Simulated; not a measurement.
# BaFeO3 (Pm-3m): magnetic orders compared

An exercise on one series of results from a longer session: the logs are not shown, and one member is left open.

The COD entry's cell or inner coordinates are ideal or old and differ from later refinements, so a difference from it is no clean test against experiment.

Program: an electronic-structure code. Level of theory: DFT PBE, scalar-relativistic, plane waves, PAW. These are calculated values, not measurements.

### The system as given

Symmetry: Pm-3m, No. 221, cubic system. The conventional cell has a = 3.954 Å, b = 3.954 Å, c = 3.954 Å, α = 90.00°, β = 90.00°, γ = 90.00°. Ba (site symmetry m-3m) has 12 O at 2.80 Å as nearest neighbours. Around Fe (site symmetry m-3m) lie 6 O at 1.98 Å. O (site symmetry 4/mmm) has 2 Fe at 1.98 Å and 4 Ba at 2.80 Å as nearest neighbours.

Coordinates:

```cif
data_structure
_symmetry_space_group_name_H-M 'Pm-3m'
_symmetry_Int_Tables_number 221
_cell_length_a 3.9536
_cell_length_b 3.9536
_cell_length_c 3.9536
_cell_angle_alpha 90.000
_cell_angle_beta 90.000
_cell_angle_gamma 90.000
_cell_volume 61.80
loop_
_atom_site_label
_atom_site_type_symbol
_atom_site_symmetry_multiplicity
_atom_site_Wyckoff_symbol
_atom_site_fract_x
_atom_site_fract_y
_atom_site_fract_z
_atom_site_occupancy
Ba1 Ba 1 a 0.00000 0.00000 0.00000 1
Fe1 Fe 1 b 0.50000 0.50000 0.50000 1
O1 O 3 c 0.50000 0.50000 0.00000 1
```

An earlier run at PBE left this cell at 12.360 Å³/atom and -0.06 GPa (8×8×8 mesh).

Set-up of the first run:

input.yaml

```yaml
crystal:
  lattice:
    - [0.0, 3.9535788221, 3.9535788221]
    - [3.9535788221, 0.0, 3.9535788221]
    - [3.9535788221, 3.9535788221, 0.0]
  atoms:
    - { symbol: Ba, position: [0.0, 0.0, 0.0] }
    - { symbol: Fe, position: [0.25, 0.25, 0.25], spin: 4.0 }
    - { symbol: O, position: [0.0, 0.0, 0.5] }
    - { symbol: O, position: [0.5, 0.0, 0.0] }
    - { symbol: O, position: [0.0, 0.5, 0.0] }
    - { symbol: Ba, position: [0.5, 0.5, 0.5] }
    - { symbol: Fe, position: [0.75, 0.75, 0.75], spin: 4.0 }
    - { symbol: O, position: [0.5, 0.5, 1.0] }
    - { symbol: O, position: [1.0, 0.5, 0.5] }
    - { symbol: O, position: [0.5, 1.0, 0.5] }
basis:
  ecutwfc: 420
  ecutrho_ratio: 4
kpoints:
  mp_grid: { grid: [6, 6, 6] }
hamiltonian:
  xc: pbe
scf:
  occupations: { method: gaussian, width: 0.05 }
  lower_state_search: "off"
output:
  forces: true
  stress: true
  eigenvalues: true
  populations: true
magnetization:
  spin_polarized: true
```

On the command line:

```bash
> dft run input.yaml --threads 2 --pin off --max-ram 5120MiB --backend cpu --events-out ev --progress --plain --runs-dir out
```

Steps of the session up to this table: Ferromagnetic, larger cell; Antiferromagnetic, propagation vector (1/2, 1/2, 1/2); Antiferromagnetic, propagation vector (0, 1/2, 1/2); No spin polarisation.

One table of the session follows, with a row left open; its other results are not shown here.

It belongs to the step «The orders side by side». 

| order | above the lowest (meV/atom) | largest moment (μB) | pressure (GPa) |
| --- | --- | --- | --- |
| ferromagnetic | 0.0 | 2.86 | -0.1 |
| antiferromagnetic, propagation vector (1/2, 1/2, 1/2) | ? | ? | ? |
| antiferromagnetic, propagation vector (0, 1/2, 1/2) | 27.2 | 2.83 | 0.6 |
| no spin polarisation | 223.1 | 0.00 | -6.2 |

Q: Estimate the row for antiferromagnetic, propagation vector (1/2, 1/2, 1/2) from the others.

**Answer.** above the lowest (meV/atom): 35.2; largest moment (μB): 2.72; pressure (GPa): 0.3. In the column «above the lowest (meV/atom)» it lies between antiferromagnetic, propagation vector (0, 1/2, 1/2) (27.2) and no spin polarisation (223.1).

The first row is the run of the earlier session that started with parallel moments (-2426.8961 eV/atom).

To keep in mind: Only these orders were tried, at zero temperature; the one found in experiment may not be among them.

Cost: 6 of the runs behind this (PBE single point; inputs of 5 to 10 atoms) took 1.7 to 17 s of wall time each (median 8.1 s), on 2 threads of Arm Neoverse V2. The hosts were shared, so the times are rough. The program was a development build.
